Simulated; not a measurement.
# ZrCu: squeezing one contact

One table from this session's results is given with a row withheld; the runs are named, their logs left out.

Program: an electronic-structure code. Level of theory: DFT PBE, with the methods named in each step. These are calculated values, not measurements.

## The system as given

It takes space group Pm-3m (No. 221, cubic). The conventional cell has a = 3.253 Å, b = 3.253 Å, c = 3.253 Å, α = 90.00°, β = 90.00°, γ = 90.00°. Around Zr (site symmetry m-3m) lie 8 Cu at 2.82 Å. Cu (site symmetry m-3m) has 8 Zr at 2.82 Å as nearest neighbours.

Structure file:

```cif
data_structure
_symmetry_space_group_name_H-M 'Pm-3m'
_symmetry_Int_Tables_number 221
_cell_length_a 3.2527
_cell_length_b 3.2527
_cell_length_c 3.2527
_cell_angle_alpha 90.000
_cell_angle_beta 90.000
_cell_angle_gamma 90.000
_cell_volume 34.41
loop_
_atom_site_label
_atom_site_type_symbol
_atom_site_symmetry_multiplicity
_atom_site_Wyckoff_symbol
_atom_site_fract_x
_atom_site_fract_y
_atom_site_fract_z
_atom_site_occupancy
Zr1 Zr 1 b 0.50000 0.50000 0.50000 1
Cu1 Cu 1 a 0.00000 0.00000 0.00000 1
```

The file gives the conventional cell by its symmetry; the runs use the cell typed in the input.

Atoms are numbered in the order of the input: Zr1, Cu2.

Set-up of the first run:

Contents of input.yaml:

```yaml
crystal:
  lattice:
    - [3.25266425, 0.0, 0.0]
    - [0.0, 3.25266425, 0.0]
    - [0.0, 0.0, 3.25266425]
  atoms:
    - { symbol: Zr, position: [0.5, 0.5, 0.5] }
    - { symbol: Cu, position: [0.0, 0.0, 0.0] }
kpoints:
  mp_grid: { grid: [9, 9, 9] }
scf:
  occupations: { method: fermi_dirac, width: 0.05 }
hamiltonian:
  xc: pbe
  pseudopotentials: { kind: paw }
output:
  forces: true
  stress: true
  eigenvalues: true
  efg: { contact_densities: true }
  populations: true
```

On the command line:

```bash
dft run input.yaml --threads 1 --pin off --max-ram 2048MiB --backend cpu --events-out ev --progress --plain --runs-dir out
```

Among the steps run: Shortest bond scaled by 1, PAW; Shortest bond scaled by 0.94, PAW; Shortest bond scaled by 0.88, PAW; Shortest bond scaled by 0.76, PAW; Shortest bond scaled by 0.58, PAW; Shortest bond scaled by 0.58, PAW (source dft).

One table of the session follows, with a row left open; its other results are not shown here.

```
             method  length (Å)  F from the given length (eV/cell)  force along the bond (eV/Å)  pressure (GPa)  largest force (eV/Å)
                PAW       1.634                              8.563                       32.020           86.70                32.020
                PAW       2.141                              1.229                        5.284           19.00                 5.284
                PAW       2.479                                  ?                            ?               ?                     ?
                PAW       2.648                              0.049                        0.597            2.88                 0.597
                PAW       2.817                              0.000                        0.000            2.01                 0.000
PAW (source dft)       1.634                                  –                       32.309           87.82                32.309
```

**Question.** Estimate the row for PAW, 2.479.

The run gave: F from the given length (eV/cell): 0.215; force along the bond (eV/Å): 1.427; pressure (GPa): 5.71; largest force (eV/Å): 1.427.

Limits of these values: Warnings in the runs' records: gradients without spin orbit.

Run times: 6 timed runs behind this (inputs of 2 atoms) took 3.6 to 15 s of wall time each (median 8.3 s), on one thread of Arm Neoverse V1. The hosts were shared with other jobs. The program was a development build.
